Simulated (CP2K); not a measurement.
The system is Pa.

```
CELL_PARAMETERS angstrom
3.21309 0.00000 0.00000
-1.58154 2.79691 0.00000
-0.81577 -1.39845 2.77539
ATOMIC_POSITIONS crystal
Pa 0.00000 0.00000 0.00000
```

Base run:

| Property | Result |
| --- | --- |
| Program | CP2K 2026.2 |
| Functional | LDA |
| Potentials or basis | GTH_POTENTIALS Pa GTH-PBE-q13; DZVP-MOLOPT-SR-GTH basis |
| Density cutoff | 9184 eV |
| k mesh | 11 × 11 × 11 |
| Occupations | fermi-dirac, width 0.05 eV |
| Spin | no spin polarisation |

Its results: band gap on the k mesh none (metal or under the smearing width); pressure -5.0 GPa.

Question: The run is repeated on the same cell with these changes: functional from LDA to optB88-vdW. What comes out?

Answer: Band gap on the k mesh none (metal or under the smearing width); pressure 5.2 GPa.

Caveats: the potentials were made for another functional, which shifts forces and pressure; spin-orbit coupling is left out, which moves the levels of the heavy elements; the basis of atomic orbitals isn't converged, which shifts pressures, moduli and gaps.

Wall times: LDA single point, 2.8 min; optB88-vdW single point, 3.4 min. They ran on 4 threads of AMD EPYC 9R45 (Zen 5). Launch command: `OMP_NUM_THREADS=4 cp2k.psmp -i pa_scf.inp -o pa_scf.out`. The times give a sense of scale, and aren't a controlled comparison. The hosts were shared, so the times are rough.
